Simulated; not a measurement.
# NaCrO2 (R-3m): a series of runs, part 3 of 3

The steps go on from the part before.

## Step 5: Band structure, PBE, collinear spin, ferromagnetic start

input.yaml

```yaml
crystal:
  lattice:
    - [1.4954021916, 0.8633708579, 5.2541103959]
    - [-1.4954021916, 0.8633708579, 5.2541103959]
    - [0.0, -1.7267417157, 5.2541103959]
  atoms:
    - { symbol: Cr, position: [0.0, 0.0, 0.0], spin: 3.0 }
    - { symbol: Na, position: [0.5, 0.5, 0.5] }
    - { symbol: O, position: [0.73280372, 0.73280372, 0.73280372] }
    - { symbol: O, position: [0.26719628, 0.26719628, 0.26719628] }
hamiltonian:
  xc: pbe
  pseudopotentials: { kind: paw }
magnetization:
  spin_polarized: true
kpoints:
  mp_grid: { grid: [10, 10, 10] }
  band_path:
    path:
      - [[0.0, 0.0, 0.0], [0.5, 0.0, 0.0], [0.5, 0.1846680187, -0.1846680187]]
      - [[0.8153319813, 0.5, 0.1846680187], [0.5, 0.5, 0.5], [0.0, 0.0, 0.0], [0.3423340093, 0.0, -0.3423340093]]
      - [[0.6576659907, 0.3423340093, 0.0], [0.5, 0.5, 0.0], [0.6576659907, 0.6576659907, 0.1846680187], [0.5, 0.5, 0.5]]
      - [[0.5, 0.0, 0.0], [0.8153319813, 0.3423340093, 0.3423340093]]
    npoints: 14
scf:
  occupations: { method: fermi_dirac, width: 0.05 }
  n_extra_bands: 10
output:
  forces: true
  stress: true
  eigenvalues: true
  fatbands: false
```

Potentials or basis: built-in PAW.

Run with:

```bash
dft run input.yaml --threads 2 --pin off --max-ram 5632MiB --backend cpu --events-out ev --progress --plain --runs-dir out
```

The program printed:

```text
Warning: RAYON_NUM_THREADS=2 ignored (pool sized by the plan → 2); use --threads N
basis.fft_grid_basis auto: the FFT boxes are laid along the combinations [[1, 0, -1], [0, 1, -1], [0, 0, 1]] of the cell's own vectors, 2.991, 2.991 and 5.531 Å long. The dense box has 20×20×40 points. Along the cell's own vectors, as sized, it would have 40×40×40, 4.00 times as many. Of the 12 symmetry operations that the crystal satisfies within crystal.symmetry.tolerance (time reversal apart; of a slab, those that keep its plane) the dense box along the cell's own vectors carries 12, and the one as laid loses 8 of those. basis.fft_grid_basis: typed keeps the cell's own vectors: state it where this run's energies or levels are differenced outside the engine with another run's, or held beside a run that keeps those vectors.
scf.n_extra_bands = 10 over 18 filled bands (N_el = 35.0): the run solves 28 bands
Engine: dft, x86_64-unknown-linux-gnu
Pseudopotentials: kind: paw
Pseudopotential: Cr, paw, valence charge 14, recommended cutoff 420 eV (normal), Cr.paw
Pseudopotential: Na, paw, valence charge 9, recommended cutoff 420 eV (normal), Na.paw
Pseudopotential: O, paw, valence charge 6, recommended cutoff 420 eV (normal), O.paw
Functional definition: PBE
  parameter kappa = 0.804
  parameter beta = 0.06672455060314922
  exchange = pbe_x(kappa = kappa, mu = beta*pi^2/3)
  correlation = pbe_c(beta = beta)
Crystal: 4 atoms, lattice volume = 40.701 Å³
Basis set: ecut = 420 eV, 791 PW (Γ), FFT grids on a1−a3, a2−a3, a3, exchange–correlation on 40×40×80 points (8 copies of the dense FFT grid, shifted against one another)
[... 51 lines left out ...]
  E_vpaw       = -350.550677  (= ΣTr[D̂ρ^β])
  E_aug_tail   = 0.005167  (compensation charges beyond the density's cutoff)
  E_ewald      = -2980.988699
  E_smearing   = -0.000000  (= −TS)
  E_closure    = 0.000000  (closes the sum)
  Σ components = -6001.644199   (vs F -6001.644199, Δ=0.00e0)
--- Forces (eV/Å), atoms counted from 1 ---
  atom   1  Cr     0.00000000     0.00000000    -0.00000000
  atom   2  Na    -0.00000000     0.00000000    -0.00000000
  atom   3  O      0.00000000    -0.00000000    -0.03996128
  atom   4  O      0.00000000     0.00000000     0.03996128
  max |Σ_I F_I| component: 6.98e-31 eV/Å
--- Stress (GPa, compression-positive) ---
        4.454378       0.000000       0.000000
        0.000000       4.454378      -0.000000
        0.000000      -0.000000       3.944076
  P = ⅓ Tr σ = 4.2843 GPa (42.843 kbar)
--- Band table (eV; the first three rows and the last of 232) ---
  k-point 0 ↑: bands = ["-62.2099", "-40.7325", "-33.5727", "-33.4872", "-33.4872", "-12.7249", "-12.5707", "-12.5707", "-8.9273", "-7.3907", "3.8967", "5.4406", "5.4406", "7.9579", "8.2498", "8.2498", "9.4851", "9.4851", "10.4541", "13.3573", "13.3573", "13.8718", "17.7451", "20.0923", "26.7045", "27.1428", "27.1428", "27.9855"]
  k-point 1 ↑: bands = ["-62.2081", "-40.7301", "-33.5697", "-33.5035", "-33.4908", "-12.7146", "-12.5996", "-12.5758", "-8.8188", "-7.4131", "4.0573", "5.2911", "5.5109", "7.5899", "7.9564", "8.0583", "9.6440", "9.7401", "10.4904", "13.0925", "13.3212", "14.3475", "18.1991", "20.2302", "25.5595", "26.1522", "27.4207", "27.9578"]
  k-point 2 ↑: bands = ["-62.2035", "-40.7238", "-33.5621", "-33.5458", "-33.5003", "-12.6888", "-12.6712", "-12.5892", "-8.5323", "-7.4669", "4.4642", "5.0393", "5.6844", "6.4076", "7.4831", "8.1040", "9.7358", "10.0943", "10.5627", "12.6670", "13.2650", "15.4696", "19.0305", "20.6509", "24.0633", "24.6301", "27.8477", "28.1385"]
  k-point 115 ↓: bands = ["-59.2375", "-40.7333", "-30.6086", "-30.5961", "-30.5961", "-12.7519", "-12.5713", "-12.5713", "-8.5801", "-7.5732", "5.2193", "6.0090", "6.0090", "6.7516", "8.2140", "8.2140", "12.6051", "12.6051", "13.3309", "14.7163", "14.7163", "15.9461", "17.2848", "19.9073", "26.7343", "27.2135", "27.2135", "30.0508"]
```

Run time: 5.9 s. Hardware: 2 threads of Intel Xeon 6975P-C (Granite Rapids), shared host; peak memory 0.51 GiB.

What came out:

```
Free energy             : -6001.6442 eV
Pressure                : 4.3 GPa
Largest force           : 0.040 eV/Å
Band gap on the k mesh  : 1.33 eV, indirect (least direct gap 1.55 eV)
Band gap along the path : 1.34 eV, indirect (least direct gap 1.55 eV)
Net moment              : 3.00 μB per cell
Absolute moment         : 3.04 μB per cell
Site moments            : Cr +2.43; Na +0.00; O +0.03 μB
```

Forces in eV/Å, atoms in the order of the input:
```
Cr   0.000  0.000  0.000
Na   0.000  0.000  0.000
O    0.000  0.000 -0.040
O    0.000  0.000  0.040
```

Stress tensor (GPa, compression positive):
```
4.45 0.00 0.00
0.00 4.45 0.00
0.00 0.00 3.94
```

Levels at the corners of the path, in eV from the valence-band top:
Spin up:
```tsv
point	band 17	band 18	band 19	band 20	band 21	band 22
Γ	-1.18	-1.18	-0.21	2.69	2.69	3.21
L	-1.12	-0.45	-0.19	2.34	2.70	8.24
B1	-0.98	-0.21	-0.18	2.33	2.37	8.21
B	-0.98	-0.21	-0.18	2.33	2.37	8.21
Z	-1.17	-1.17	-0.12	2.74	2.74	5.09
Γ	-1.18	-1.18	-0.21	2.69	2.69	3.21
X	-0.98	-0.20	-0.18	2.33	2.36	8.31
Q	-0.98	-0.20	-0.18	2.33	2.36	8.31
F	-1.30	-0.45	-0.21	2.49	2.72	6.64
P1	-1.25	-0.45	-0.21	2.41	2.71	6.89
Z	-1.17	-1.17	-0.12	2.74	2.74	5.09
L	-1.12	-0.45	-0.19	2.34	2.70	8.24
P	-1.25	-0.45	-0.21	2.41	2.71	6.89
```
Spin down:
```csv
point,band 12,band 13,band 14,band 15,band 16,band 17,band 18,band 19,band 20,band 21
Γ,-4.69,-4.69,-2.63,-2.38,-2.38,1.93,1.93,2.72,3.56,4.01
L,-5.24,-4.32,-4.22,-3.54,-3.44,1.58,2.91,2.93,3.83,4.10
B1,-5.49,-5.08,-4.06,-3.81,-3.61,2.14,2.73,2.81,3.77,3.83
B,-5.49,-5.08,-4.06,-3.81,-3.61,2.14,2.73,2.81,3.77,3.83
Z,-4.65,-4.65,-3.91,-2.45,-2.45,1.94,1.94,2.67,4.05,4.05
Γ,-4.69,-4.69,-2.63,-2.38,-2.38,1.93,1.93,2.72,3.56,4.01
X,-5.38,-5.17,-4.01,-3.82,-3.67,2.16,2.77,2.78,3.77,3.82
Q,-5.38,-5.17,-4.01,-3.82,-3.67,2.16,2.77,2.78,3.77,3.82
F,-5.32,-4.32,-3.91,-3.45,-3.25,1.34,2.91,2.96,3.93,4.12
P1,-5.32,-4.32,-3.97,-3.44,-3.29,1.40,2.90,2.94,3.85,4.11
Z,-4.65,-4.65,-3.91,-2.45,-2.45,1.94,1.94,2.67,4.05,4.05
L,-5.24,-4.32,-4.22,-3.54,-3.44,1.58,2.91,2.93,3.83,4.10
P,-5.32,-4.32,-3.97,-3.44,-3.29,1.40,2.90,2.94,3.85,4.11
```

Caveat: the pressure holds a Pulay correction of +0.6 GPa for the finite cutoff; a cell with one magnetic atom can't hold antiferromagnetic order, which such compounds often take. As with any semilocal functional, this PBE gap is likely too small.

## Step 6: The runs side by side

| task | k mesh | smearing | atoms under strain | points for each segment of the path | gap on the mesh (eV) | pressure (GPa) | moment (μB) |
| --- | --- | --- | --- | --- | --- | --- | --- |
| phonons | 7 × 7 × 7 | gaussian 0.01 eV | - | - | 1.41 | - | 3.00 |
| elastic constants | 7 × 7 × 7 | gaussian 0.01 eV | relaxed | - | 1.40 | 4.4 | 3.00 |
| Born charges and dielectric tensor | 10 × 10 × 10 | gaussian 0.01 eV | - | - | 1.33 | - | 3.00 |
| band structure | 10 × 10 × 10 | fermi-dirac 0.05 eV | - | 14 | 1.33 | 4.3 | 3.00 |

Alike in all rows: level PBE; potentials or basis built-in PAW; spin collinear, ferromagnetic start; cell as given; cutoff (eV) 420.

On the cell as given the gap runs from 1.33 eV (PBE) to 1.41 eV (PBE); the meshes differ, which moves gaps too.

Caveats: a cell with one magnetic atom can't hold antiferromagnetic order, which such compounds often take; odd divisions of the mesh miss points on the zone boundary, where band edges often lie, so the gap on the mesh can be too wide (some runs); the cell is more than 3 GPa from zero pressure, which shifts response properties (some runs).

Total energies depend on the potentials used, so only differences within one code and one set of settings carry meaning.
